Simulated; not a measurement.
Property card for Te$_{2}$W

Computed with DFT PBE+D3(BJ), scalar-relativistic, plane waves, PAW.

Plane waves to 420 eV, a k mesh through Γ of 9×9×2 on the computed 3-atom cell and Gaussian smearing (0.02 eV); no spin polarisation.

The structure is relaxed at this level of theory with its symmetry kept. This form isn't the usual stable structure of the compound.

```cif
data_structure
_symmetry_space_group_name_H-M 'P-6m2'
_symmetry_Int_Tables_number 187
_cell_length_a 3.5093
_cell_length_b 3.5093
_cell_length_c 17.3504
_cell_angle_alpha 90.000
_cell_angle_beta 90.000
_cell_angle_gamma 120.000
_cell_volume 185.04
loop_
_atom_site_label
_atom_site_type_symbol
_atom_site_symmetry_multiplicity
_atom_site_Wyckoff_symbol
_atom_site_fract_x
_atom_site_fract_y
_atom_site_fract_z
_atom_site_occupancy
Te1 Te 2 h 0.33333 0.66667 0.89485 1
W1 W 1 a 0.00000 0.00000 0.00000 1
```

```json
{
  "Space group": "P-6m2 (No. 187)",
  "Volume per atom": "61.68 Å³",
  "Kohn–Sham band gap": "1.20 eV, direct at K",
  "Löwdin character of the top 1 eV of the valence band": "W 5d 57 %, Te 5p 39 %",
  "Löwdin character of the lowest 1 eV of the conduction band": "W 5d 66 %, Te 5p 26 %, unprojected 4 %",
  "Electron masses at the edge by Cartesian direction of the standard setting (m_e; degenerate bands sorted by energy; no spin-orbit coupling)": "x: 0.33; y: 0.33; z: over 30",
  "Hole masses at the edge by Cartesian direction of the standard setting (m_e; degenerate bands sorted by energy; no spin-orbit coupling)": "x: 0.43; y: 0.43; z: over 30",
  "Electronic dielectric constant xx, yy, zz of the standard setting (independent particles)": "8.3, 8.3, 4.7",
  "Bader charges (e)": "Te (2 in the cell) -0.33, W (1 in the cell) 0.65"
}
```

Spin-orbit coupling is left out, which matters for the bands of heavy elements. An odd mesh misses points on the zone edge, so a gap read on it can be too wide.

Timing: 3 of the runs behind this (inputs of 3 atoms) took 19 s to 2.3 min of wall time each, on one thread of Intel Xeon Platinum 8375C (Ice Lake). Of these: PBE+D3(BJ) single point, 86 s. Launch command: `dft run input.yaml --threads 1 --pin off --max-ram 2560MiB --backend cpu --events-out ev --progress --plain --runs-dir out`. The hosts were shared, and the program was a development build.
